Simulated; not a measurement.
## BP: single point with PBE

Crystal: BP.

```xyz
4
Lattice="3.0608 0.0000 0.0000 -1.5304 2.6507 0.0000 0.0000 0.0000 5.2901" Properties=species:S:1:pos:R:3 pbc="T T T"
P     0.0000    1.7671    1.9816
P     1.5304    0.8836    4.6267
B     0.0000    1.7671    0.0022
B     1.5304    0.8836    2.6472
```

Measurements of this composition are mostly on another form, of space group No. 216.

The cell isn't the ideal one: strained by -4 %.

| Quantity | Value |
| --- | --- |
| Program | unnamed code |
| Task | single point |
| Functional | PBE |
| Potentials or basis | built-in PAW |
| Cutoff | 420 eV (not typed: the program's choice for these potentials) |
| k mesh | 7 × 7 × 4 |
| Occupations | fermi-dirac, width 0.05 eV |
| Spin | no spin polarisation |

```yaml
Pressure: 18.2 GPa
Largest_force: 0.475 eV/Å
Band_gap_on_the_k_mesh: 0.95 eV, indirect (least direct gap 2.45 eV)
```

Forces on the atoms (eV/Å):
```
P    0.000  0.000 -0.475
P    0.000  0.000 -0.475
B    0.000  0.000  0.475
B    0.000  0.000  0.475
```

Stress tensor (GPa, compression positive):
```
25.71  0.00  0.00
 0.00 25.71  0.00
 0.00  0.00  3.12
```

Levels at points of the mesh, in eV from the valence-band top:
| k point | band 5 | band 6 | band 7 | band 8 | band 9 | band 10 | band 11 | band 12 |
| --- | --- | --- | --- | --- | --- | --- | --- | --- |
| (0.00, 0.00, 0.00) | -1.96 | -0.63 | 0.00 | 0.00 | 2.45 | 3.12 | 3.12 | 4.28 |
| (0.00, 0.00, -0.50) | -1.17 | -1.17 | -1.17 | -1.17 | 4.40 | 4.40 | 4.43 | 4.43 |

Run time: 0.81 s on 2 threads of Arm Neoverse V2, on a shared host, peak memory 0.28 GiB.

Caveat: odd divisions of the mesh miss points on the zone boundary, where band edges often lie, so the gap on the mesh can be too wide. A k mesh can miss the band edges.
